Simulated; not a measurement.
# HgI (Moschelite): from bands to localised orbitals, part 3 of 4

Aim: build maximally localised Wannier functions for HgI (Moschelite) from several sets of trial orbitals, and check spreads and centres, and how well the models interpolate the bands. Plan: PBE, anion s p, 6×6×6; PBE, anion s p, 4×4×4; PBE, anion p, 6×6×6; PBE, metal d and anion p, 6×6×6; PBE, metal d, 6×6×6; r2SCAN, anion s p, 6×6×6; r2SCAN, metal d, 6×6×6; r2SCAN, metal d and anion p, 6×6×6 (level, trial orbitals, Wannier mesh).

Plane waves, PAW; no spin-orbit coupling unless a run is so named. The steps go on from the part before.

## 6. PBE, metal d, 6×6×6

Input file input.yaml:

```yaml
crystal:
  lattice:
    - [-2.4450441846, 2.4450441846, 5.8763562921]
    - [2.4450441846, -2.4450441846, 5.8763562921]
    - [2.4450441846, 2.4450441846, -5.8763562921]
  atoms:
    - { symbol: Hg, position: [0.1111498554, 0.1111498554, 0.0] }
    - { symbol: Hg, position: [0.8888501446, 0.8888501446, 0.0] }
    - { symbol: I, position: [0.346694707, 0.346694707, 0.0] }
    - { symbol: I, position: [0.653305293, 0.653305293, 0.0] }
kpoints:
  mp_grid: { grid: [6, 6, 6] }
  band_path:
    path:
      - [[0.0, 0.0, 0.0], [-6.488915715953e-18, 6.488915715953e-18, 0.5], [0.25, 0.25, 0.25], [1.252071356893e-18, 0.5, -1.252071356893e-18], [0.0, 0.0, 0.0], [0.5, 0.5, -0.5], [0.2932809906245, 0.7067190093755, -0.2932809906245]]
      - [[-0.2932809906245, 0.2932809906245, 0.2932809906245], [0.0, 0.0, 0.0]]
      - [[-6.488915715953e-18, 6.488915715953e-18, 0.5], [-0.08656198124907, 0.08656198124907, 0.5]]
      - [[0.5, 0.5, -0.08656198124907], [0.5, 0.5, -0.5]]
    npoints: 10
hamiltonian:
  xc: pbe
scf:
  occupations: { method: fixed }
  n_extra_bands: 6
output:
  forces: false
  stress: false
  eigenvalues: true
  wannier:
    kmesh: [6, 6, 6]
    projections: [{ species: Hg, l: d, shell: 5 }]
    minimise: true
    write_hr: true
    conv_tol: 1.0e-08
    max_iter: 3000
```

On the command line:

```console
$ dft run input.yaml --threads 4 --pin off --max-ram 3686MiB --backend cpu --events-out ev --progress --plain --runs-dir out
```

The log of the run:

```text
Warning: RAYON_NUM_THREADS=4 ignored (pool sized by the plan → 4); use --threads N
scf.n_extra_bands = 6 over 37 filled bands (N_el = 74.0): the run solves 43 bands
Engine: dft, aarch64-unknown-linux-gnu
Pseudopotentials: kind: paw
Pseudopotential: Hg, paw, valence charge 20, recommended cutoff 420 eV (normal), Hg.paw
Pseudopotential: I, paw, valence charge 17, recommended cutoff 420 eV (normal), I.paw
Functional definition: PBE
  parameter kappa = 0.804
  parameter beta = 0.06672455060314922
  exchange = pbe_x(kappa = kappa, mu = beta*pi^2/3)
  correlation = pbe_c(beta = beta)
Crystal: 4 atoms, lattice volume = 140.521 Å³
Basis set: ecut = 420 eV, 2759 PW (Γ)
Bands: 43, of which v1, the nominal top of the filled ones, is band 37 counted from 1 (36 counted from 0)
Symmetry: 16 space group operations
Space group: I4/mmm (ITA 139), of the structure as read, at distance tolerance 5.2e-5 Å
k-points: 30 of 216
Non-local potential: Hg, projectors of the file, l = 0: 3, l = 1: 2, l = 2: 2, l = 3: 1
Non-local potential: I, projectors of the file, l = 0: 2, l = 1: 2, l = 2: 2, l = 3: 2
PAW form: soft (Blöchl's): semilocal exchange-correlation on the pseudo side does not see the compensation charge
PAW one-centre angular grid: Hg, 590 points (default); XC on 64 Gauss nodes
PAW one-centre angular grid: I, 590 points (default); XC on 64 Gauss nodes
Initial density: superposition of atomic densities (neutral atoms: chi_scale 0, normalization atom), corrected by the library's trained network
Initial wavefunctions: pseudopotential atomic-orbital guess
Functional: x = pbe(κ = 0.804, μ = 0.2195149727645171), c = pbe(β = 0.06672455060314922)
SCF iter   1: F=—  HF=-42653.694333 eV  |F-HF|=—  |Δ(HF+E_count)|=         —  Δρ=7.80e-4  dr2=9.60e-4  ethr=1.77e-3  ⟨swp⟩=5.3  Hψ=4315  notcnv=0  defer=109
preconditioner: auto → Resta (q_TF=auto, 2.452 Å⁻¹)  ε∞=4.8  [insulator: Δε(μ)=1.468 eV  Ē_g=9.915 eV  n_scr=32 (ndim 8)  ℏωp=19.3 eV  f_vac=0.115  ε∞_Penn≈4.8]
SCF iter   2: F=—  HF=-42653.695907 eV  |F-HF|=—  |Δ(HF+E_count)|=   1.57e-3  Δρ=4.57e-4  dr2=1.91e-4  ethr=1.30e-6  ⟨swp⟩=3.3  Hψ=3294  notcnv=0  defer=119
SCF iter   3: F=—  HF=-42653.696034 eV  |F-HF|=—  |Δ(HF+E_count)|=   1.27e-4  Δρ=2.30e-4  dr2=5.37e-5  ethr=2.58e-7  ⟨swp⟩=2.0  Hψ=1488  notcnv=0  defer=118
SCF iter   4: F=—  HF=-42653.695972 eV  |F-HF|=—  |Δ(HF+E_count)|=   6.19e-5  Δρ=2.90e-5  dr2=1.42e-6  ethr=7.26e-8  ⟨swp⟩=2.0  Hψ=1861  notcnv=0  defer=118
SCF iter   5: F=—  HF=-42653.695974 eV  |F-HF|=—  |Δ(HF+E_count)|=   1.19e-6  Δρ=8.61e-6  dr2=1.50e-7  ethr=1.92e-9  ⟨swp⟩=2.0  Hψ=2111  notcnv=0  defer=118
SCF iter   6: F=-42653.695974 eV  HF=-42653.695974 eV  |F-HF|=1.96e-8  |Δ(HF+E_count)|=   1.46e-7  Δρ=2.55e-6  dr2=1.35e-8  ethr=1.35e-10  ⟨swp⟩=12.1  Hψ=4887  notcnv=0
SCF 1 converged in 6 iterations: F = -42653.695974 eV  dr2 = 1.35e-8
NSCF: frozen V_eff on 94 k-points
NSCF: frozen V_eff on 34 k-points
the Wannier pass solved 34 of the 216 points of its mesh, and has the states at the others by symmetry: states obtained by the crystal's operations at points that were solved too leave a residual of 6.23e-13 eV (read by the count's bands and the next), within 8.33e-6 eV
SCF converged after 6 iterations
Free energy (F): -42653.695974 eV
Harris-Foulkes:  -42653.695974 eV  (|F-HF|=1.96e-8)
Internal energy: -42653.695974 eV  (E = F + TS)
E sigma→0 (E₀):  -42653.695974 eV
Fermi energy:    7.148569 eV
--- Per-component energies (eV) ---
  E_band       = -1737.048432
  E_kinetic    = 1585.273687
  E_local      = -10433.196701  (includes V_loc(G=0)·N_el)
  E_nonlocal   = -36.419253
  E_hartree    = 4821.993641
  E_xc         = -696.205645
  E_vxc        = -780.592279  (∫ρ·V_xc dr)
  E_paw        = -29521.375629  (= ΣΔE_a)
  E_vpaw       = -1716.104697  (= ΣTr[D̂ρ^β])
  E_aug_tail   = 0.001854  (compensation charges beyond the density's cutoff)
  E_ewald      = -8373.767927
  E_smearing   = -0.000000  (= −TS)
  E_closure    = -0.000000  (closes the sum)
  Σ components = -42653.695974   (vs F -42653.695974, Δ=0.00e0)
--- Band table (eV; the first three rows and the last of 30) ---
  k-point 0: bands = ["-106.5363", "-106.5303", "-55.1454", "-55.0174", "-54.9501", "-54.9501", "-54.9389", "-54.9389", "-36.9442", "-36.9413", "-36.9004", "-36.9004", "-36.9002", "-36.9002", "-36.7825", "-36.7819", "-36.7819", "-36.7817", "-5.0302", "-4.1843", "0.0665", "1.0498", "1.0498", "1.6110", "1.6127", "1.7708", "1.8157", "1.8933", "1.8933", "2.2758", "4.0681", "4.2865", "4.3569", "5.6739", "5.6739", "6.2343", "6.2343", "10.1763", "12.2127", "12.2127", "13.0567", "13.8099", "14.0474"]
  k-point 1: bands = ["-106.5363", "-106.5303", "-55.1454", "-55.0174", "-54.9501", "-54.9501", "-54.9389", "-54.9389", "-36.9442", "-36.9413", "-36.9005", "-36.9004", "-36.9002", "-36.9001", "-36.7825", "-36.7820", "-36.7818", "-36.7817", "-4.9343", "-4.2207", "0.0746", "1.0138", "1.0458", "1.5695", "1.6306", "1.7501", "1.7719", "1.8900", "1.9615", "2.2138", "3.5515", "4.0813", "4.4803", "5.4683", "6.0957", "6.5369", "6.8281", "10.2218", "10.9565", "11.7946", "13.5642", "13.7293", "13.7328"]
  k-point 2: bands = ["-106.5363", "-106.5303", "-55.1454", "-55.0174", "-54.9502", "-54.9501", "-54.9389", "-54.9389", "-36.9443", "-36.9412", "-36.9008", "-36.9004", "-36.9002", "-36.8998", "-36.7823", "-36.7821", "-36.7817", "-36.7817", "-4.7477", "-4.3105", "0.0831", "0.9532", "1.0387", "1.5985", "1.6744", "1.7552", "1.7865", "1.8770", "2.0327", "2.1466", "3.2722", "4.2229", "4.8581", "5.0902", "5.7843", "5.7888", "6.9274", "10.1600", "11.6638", "12.1073", "12.8737", "13.0294", "14.3197"]
  k-point 29: bands = ["-106.5363", "-106.5303", "-55.1454", "-55.0174", "-54.9501", "-54.9501", "-54.9389", "-54.9389", "-36.9444", "-36.9411", "-36.9009", "-36.9009", "-36.8997", "-36.8997", "-36.7825", "-36.7820", "-36.7819", "-36.7816", "-4.7324", "-4.5063", "0.0632", "0.9781", "0.9781", "1.5815", "1.6409", "1.7846", "1.8029", "1.8216", "2.0527", "2.0527", "3.1088", "5.0335", "5.1496", "5.1496", "6.3836", "6.6594", "6.6594", "9.4400", "11.5663", "12.5622", "13.7302", "13.7302", "14.5638"]
Wannier search: line search 1 of at most 3000: gauge-dependent spread (as the search counts it) 0.0874719 Å², largest recent change 3.1e-2 Å² and fall left 1.0e-6 Å² against conv_tol 1.0e-8 Å², 0 stops escaped
```

Run time: 8.3 s. Hardware: 4 threads of Arm Neoverse V2, shared host; peak memory 0.75 GiB.

wannier.win, as written (k points left out):

```
! dft wannier90 interface
! projections by site (counted from 0) and shell: 0 5D, 1 5D
! states of the run's bands (counted from 1): 21-30
! their least projectability: 0.7456
num_bands = 10
num_wann  = 10
num_iter  = 2000
conv_tol = 1e-8
conv_window = 5
guiding_centres = true
ws_search_size = 2 2 3
write_hr = true

begin unit_cell_cart
Ang
  -2.4450441846  2.4450441846  5.8763562921
  2.4450441846  -2.4450441846  5.8763562921
  2.4450441846  2.4450441846  -5.8763562921
end unit_cell_cart

begin atoms_frac
Hg  0.1111498554  0.1111498554  0.0
Hg  0.8888501446  0.8888501446  0.0
I  0.346694707  0.346694707  0.0
I  0.653305293  0.653305293  0.0
end atoms_frac

mp_grid = 6 6 6
```

wannier.win names the bands that the functions span: 21-30 (counted from 1; 37 are filled).

The head of wannier.spreads.toml:

```toml
omega_i_ang2 = 12.24864294166261
omega_d_ang2 = 0.0020663910464793138
omega_od_ang2 = 0.0854029755126566
omega_total_ang2 = 12.336112308221745
least_projectability = 0.7456182590722235
b_vectors_match_mmn = true
n_iter = 7
converged = true
rejected_fitted_steps = 0
```

The functions (centres in Å, on-site energies from the top of the filled bands):

| n | x | y | z | spread (Å²) | on-site (eV) | nearest atoms | distance (Å) |
| --- | --- | --- | --- | --- | --- | --- | --- |
| 1 | 0.000 | 0.000 | 1.496 | 2.173 | -6.155 | Hg1 | 0.19 |
| 2 | 0.000 | 0.000 | 1.348 | 1.014 | -5.717 | Hg1 | 0.04 |
| 3 | 0.000 | 0.000 | 1.348 | 1.014 | -5.717 | Hg1 | 0.04 |
| 4 | 0.000 | 0.000 | 1.310 | 0.846 | -5.468 | Hg1 | 0.00 |
| 5 | 0.000 | 0.000 | 1.321 | 1.121 | -5.524 | Hg1 | 0.02 |
| 6 | 0.000 | 0.000 | 10.256 | 2.173 | -6.155 | Hg2 | 0.19 |
| 7 | 0.000 | 0.000 | 10.404 | 1.014 | -5.717 | Hg2 | 0.04 |
| 8 | 0.000 | 0.000 | 10.404 | 1.014 | -5.717 | Hg2 | 0.04 |
| 9 | 0.000 | 0.000 | 10.443 | 0.846 | -5.468 | Hg2 | 0.00 |
| 10 | 0.000 | 0.000 | 10.431 | 1.121 | -5.524 | Hg2 | 0.02 |

Interpolated bands at the corners of the path, eV from the top of the filled bands (the lowest 2 left out):

| point | e3 | e4 | e5 | e6 | e7 | e8 | e9 | e10 |
| --- | --- | --- | --- | --- | --- | --- | --- | --- |
| Γ | -6.15 | -5.58 | -5.58 | -5.42 | -5.38 | -5.30 | -5.30 | -4.92 |
| X | -6.16 | -5.49 | -5.48 | -5.41 | -5.39 | -5.33 | -5.14 | -5.06 |
| P | -6.21 | -5.60 | -5.49 | -5.33 | -5.32 | -5.27 | -5.27 | -5.18 |
| N | -6.18 | -5.70 | -5.59 | -5.48 | -5.41 | -5.30 | -5.24 | -5.19 |
| Γ | -6.15 | -5.58 | -5.58 | -5.42 | -5.38 | -5.30 | -5.30 | -4.92 |
| M | -6.22 | -5.61 | -5.55 | -5.41 | -5.39 | -5.37 | -5.14 | -5.14 |
| S | -6.19 | -5.67 | -5.58 | -5.50 | -5.41 | -5.26 | -5.18 | -5.17 |
| S_0 | -6.19 | -5.67 | -5.58 | -5.50 | -5.41 | -5.26 | -5.18 | -5.17 |
| Γ | -6.15 | -5.58 | -5.58 | -5.42 | -5.38 | -5.30 | -5.30 | -4.92 |
| X | -6.16 | -5.49 | -5.48 | -5.41 | -5.39 | -5.33 | -5.14 | -5.06 |
| R | -6.17 | -5.51 | -5.51 | -5.45 | -5.34 | -5.34 | -5.14 | -5.10 |
| G | -6.17 | -5.51 | -5.51 | -5.45 | -5.34 | -5.34 | -5.14 | -5.10 |
| M | -6.22 | -5.61 | -5.55 | -5.41 | -5.39 | -5.37 | -5.14 | -5.14 |

Along the path each interpolated band stays within 0.00, 0.00, 0.00, 0.00, 0.00, 0.00, 0.00, 0.00, 0.00, 0.00 eV of the nearest computed level, from the lowest band up.

## 7. r2SCAN, anion s p, 6×6×6

Changes to input.yaml since step 6:

```diff
@@ -20,3 +20,3 @@
 hamiltonian:
-  xc: pbe
+  xc: r2scan
 scf:
@@ -30,3 +30,3 @@
     kmesh: [6, 6, 6]
-    projections: [{ species: Hg, l: d, shell: 5 }]
+    projections: [{ species: I, l: s, shell: 5 }, { species: I, l: p, shell: 5 }]
     minimise: true
```

On the command line:

```console
$ dft run input.yaml --threads 4 --pin off --max-ram 3686MiB --backend cpu --events-out ev --progress --plain --runs-dir out
```

The log of the run:

```text
Warning: RAYON_NUM_THREADS=4 ignored (pool sized by the plan → 4); use --threads N
scf.n_extra_bands = 6 over 37 filled bands (N_el = 74.0): the run solves 43 bands
[... 2 set-up lines as earlier in the session ...]
Pseudopotential: Hg, paw, valence charge 20, recommended cutoff 500 eV (meta_gga), Hg.paw
Pseudopotential: I, paw, valence charge 17, recommended cutoff 500 eV (meta_gga), I.paw
Functional definition: r2SCAN
  parameter k0 = 0.174
  parameter k1 = 0.065
  parameter a1 = 4.9479
  exchange = r2scan_x(k0 = k0, k1 = k1, a1 = a1)
  correlation = r2scan_c
Crystal: 4 atoms, lattice volume = 140.521 Å³
Basis set: ecut = 500 eV, 3573 PW (Γ), exchange–correlation on 200×200×200 points (64 copies of the dense FFT grid, shifted against one another)
Bands: 43, of which v1, the nominal top of the filled ones, is band 37 counted from 1 (36 counted from 0)
[... 2 set-up lines as earlier in the session ...]
k-points: 30 of 216
[... 3 set-up lines as earlier in the session ...]
PAW frozen core: Hg, regenerated for the run's functional (the file was generated under x = pbe(κ = 0.804, μ = 0.2195149727645171), c = pbe(β = 0.06672455060314922))
PAW frozen core: I, regenerated for the run's functional (the file was generated under x = pbe(κ = 0.804, μ = 0.2195149727645171), c = pbe(β = 0.06672455060314922))
PAW one-centre angular grid: Hg, 590 points (default); XC on 160 Gauss nodes
PAW one-centre angular grid: I, 590 points (default); XC on 160 Gauss nodes
[... 2 set-up lines as earlier in the session ...]
Functional: x = r2scan, c = r2scan; τ floored in thin density (d = 2e-4 eV/Å³)
SCF iter   1: F=—  HF=-42712.937705 eV  |F-HF|=—  |Δ(HF+E_count)|=         —  Δρ=5.70e-3  dr2=3.01e-2  dr2_τ=2.84e-2  ethr=1.77e-3  ⟨swp⟩=5.3  Hψ=4368  notcnv=0  defer=108
preconditioner: auto → Resta (q_TF=auto, 2.452 Å⁻¹)  ε∞=4.3  [insulator: Δε(μ)=1.752 eV  Ē_g=10.559 eV  n_scr=32 (ndim 8)  ℏωp=19.3 eV  f_vac=0.118  ε∞_Penn≈4.3]
SCF iter   2: F=—  HF=-42712.942302 eV  |F-HF|=—  |Δ(HF+E_count)|=   4.60e-3  Δρ=2.73e-3  dr2=5.01e-3  dr2_τ=1.24e-3  ethr=4.07e-5  ⟨swp⟩=3.0  Hψ=2210  notcnv=0  defer=118
SCF iter   3: F=—  HF=-42712.943452 eV  |F-HF|=—  |Δ(HF+E_count)|=   1.15e-3  Δρ=7.79e-4  dr2=5.52e-4  dr2_τ=2.66e-5  ethr=6.77e-6  ⟨swp⟩=2.7  Hψ=1844  notcnv=0  defer=118
SCF iter   4: F=—  HF=-42712.943726 eV  |F-HF|=—  |Δ(HF+E_count)|=   2.75e-4  Δρ=1.31e-4  dr2=1.98e-5  dr2_τ=2.27e-6  ethr=7.45e-7  ⟨swp⟩=2.0  Hψ=1868  notcnv=0  defer=118
SCF iter   5: F=—  HF=-42712.943663 eV  |F-HF|=—  |Δ(HF+E_count)|=   6.35e-5  Δρ=4.81e-5  dr2=2.12e-6  dr2_τ=1.99e-7  ethr=2.68e-8  ⟨swp⟩=2.0  Hψ=2111  notcnv=0  defer=113
SCF iter   6: F=-42712.943665 eV  HF=-42712.943665 eV  |F-HF|=6.79e-8  |Δ(HF+E_count)|=   2.21e-6  Δρ=7.98e-6  dr2=9.26e-8  dr2_τ=9.78e-9  ethr=1.35e-10  ⟨swp⟩=10.9  Hψ=6414  notcnv=0
SCF 1 converged in 6 iterations: F = -42712.943665 eV  dr2 = 9.26e-8
NSCF: frozen V_eff on 94 k-points
NSCF: frozen V_eff on 34 k-points
the Wannier pass solved 34 of the 216 points of its mesh, and has the states at the others by symmetry: states obtained by the crystal's operations at points that were solved too leave a residual of 5.20e-13 eV (read by the count's bands and the next), within 8.33e-6 eV
SCF converged after 6 iterations
Free energy (F): -42712.943665 eV
Harris-Foulkes:  -42712.943665 eV  (|F-HF|=6.79e-8)
Internal energy: -42712.943665 eV  (E = F + TS)
E sigma→0 (E₀):  -42712.943665 eV
Fermi energy:    6.853835 eV
--- Per-component energies (eV) ---
  E_band       = -1811.819130
  E_kinetic    = 1584.777659
  E_local      = -10440.729334  (includes V_loc(G=0)·N_el)
  E_nonlocal   = -32.491212
  E_hartree    = 4826.946526
  E_xc         = -657.003127
  E_vxc        = -857.218423  (∫ρ·V_xc dr)
  E_paw        = -29620.525207  (= ΣΔE_a)
  E_vpaw       = -1776.467528  (= ΣTr[D̂ρ^β])
  E_aug_tail   = 0.000705  (compensation charges beyond the density's cutoff)
  E_vtau       = 56.399691  (kinetic-family band-sum trace: ∫τ·v_τ [+ j·A + Jᵃ·Aᵃ] dr)
  E_ewald      = -8373.767927
  E_core_change = -0.151749  (= ΣΔE_core)
  E_smearing   = -0.000000  (= −TS)
  E_closure    = -0.000000  (closes the sum)
  Σ components = -42712.943665   (vs F -42712.943665, Δ=0.00e0)
--- Band table (eV; the first three rows and the last of 30) ---
  k-point 0: bands = ["-109.1241", "-109.1173", "-57.1225", "-56.9839", "-56.9266", "-56.9266", "-56.9143", "-56.9143", "-38.1163", "-38.1131", "-38.0708", "-38.0708", "-38.0706", "-38.0706", "-37.9584", "-37.9577", "-37.9566", "-37.9564", "-5.6946", "-4.8018", "-0.4707", "0.5205", "0.5205", "1.0806", "1.0901", "1.2444", "1.2960", "1.4073", "1.4073", "1.8150", "3.7713", "4.0235", "4.0865", "5.3291", "5.3291", "5.9047", "5.9047", "10.1691", "12.3549", "12.3549", "13.0962", "14.0505", "14.1313"]
  k-point 1: bands = ["-109.1241", "-109.1173", "-57.1225", "-56.9839", "-56.9266", "-56.9266", "-56.9143", "-56.9143", "-38.1164", "-38.1130", "-38.0710", "-38.0708", "-38.0706", "-38.0705", "-37.9583", "-37.9578", "-37.9566", "-37.9564", "-5.5938", "-4.8402", "-0.4610", "0.4855", "0.5165", "1.0489", "1.0979", "1.2337", "1.2498", "1.3995", "1.4720", "1.7478", "3.2597", "3.7862", "4.1605", "5.1191", "5.7676", "6.2159", "6.5165", "10.2238", "11.1054", "11.8752", "13.6440", "13.9966", "14.0105"]
  k-point 2: bands = ["-109.1241", "-109.1173", "-57.1224", "-56.9839", "-56.9266", "-56.9266", "-56.9143", "-56.9143", "-38.1164", "-38.1129", "-38.0713", "-38.0708", "-38.0707", "-38.0702", "-37.9582", "-37.9579", "-37.9565", "-37.9565", "-5.3978", "-4.9352", "-0.4491", "0.4264", "0.5094", "1.0803", "1.1403", "1.2394", "1.2773", "1.3734", "1.5444", "1.6723", "2.9488", "3.9351", "4.5313", "4.7323", "5.4586", "5.5042", "6.6067", "10.1682", "11.7206", "12.2274", "13.1073", "13.2778", "14.4531"]
  k-point 29: bands = ["-109.1241", "-109.1173", "-57.1224", "-56.9839", "-56.9266", "-56.9266", "-56.9143", "-56.9143", "-38.1166", "-38.1128", "-38.0714", "-38.0714", "-38.0701", "-38.0701", "-37.9583", "-37.9577", "-37.9567", "-37.9564", "-5.3803", "-5.1430", "-0.4599", "0.4504", "0.4504", "1.0507", "1.1185", "1.2664", "1.2750", "1.3366", "1.5643", "1.5643", "2.7877", "4.8047", "4.8047", "4.8077", "6.1303", "6.3301", "6.3301", "9.4646", "11.6836", "12.5611", "13.9265", "13.9265", "14.8421"]
Wannier search: line search 1 of at most 3000: gauge-dependent spread (as the search counts it) 3.4767687 Å², largest recent change 1.0e0 Å² and fall left 2.7e-2 Å² against conv_tol 1.0e-8 Å², 0 stops escaped
```

It took 15 s on 4 threads of Arm Neoverse V2, shared host; peak memory 1.2 GiB.

wannier.win names the bands that the functions span: 19-20, combinations of 31-37 (counted from 1; 37 are filled). Combinations are drawn from entangled bands, so such a model needn't follow any one band.

The head of wannier.spreads.toml:

```toml
omega_i_ang2 = 22.12310538471843
omega_d_ang2 = 0.016025289290289672
omega_od_ang2 = 1.6519698589881486
omega_total_ang2 = 23.791100532996868
least_projectability = 0.6148264741989463
b_vectors_match_mmn = true
n_iter = 33
converged = true
rejected_fitted_steps = 0
```

The functions (centres in Å, on-site energies from the top of the filled bands):

| n | x | y | z | spread (Å²) | on-site (eV) | nearest atoms | distance (Å) |
| --- | --- | --- | --- | --- | --- | --- | --- |
| 1 | -0.464 | -0.311 | 4.124 | 2.641 | -4.592 | I3 | 0.56 |
| 2 | 0.502 | -0.244 | 7.629 | 2.642 | -4.583 | I4 | 0.56 |
| 3 | 0.000 | 0.000 | 3.026 | 3.969 | -3.743 | I3 | 1.05 |
| 4 | 0.502 | -0.244 | 4.124 | 2.642 | -4.583 | I3 | 0.56 |
| 5 | -0.038 | 0.557 | 4.123 | 2.644 | -4.562 | I3 | 0.56 |
| 6 | 0.000 | 0.000 | 8.726 | 3.969 | -3.743 | I4 | 1.05 |
| 7 | -0.464 | -0.310 | 7.629 | 2.641 | -4.592 | I4 | 0.56 |
| 8 | -0.038 | 0.557 | 7.630 | 2.644 | -4.562 | I4 | 0.56 |

Along the path each interpolated band stays within 0.03, 0.03, 0.89, 1.20, 0.66, 0.65, 0.26, 0.26 eV of the nearest computed level, from the lowest band up.

Misses of an eV or more mean that the model does not follow those bands.

(Continued in part 4 of 4.)
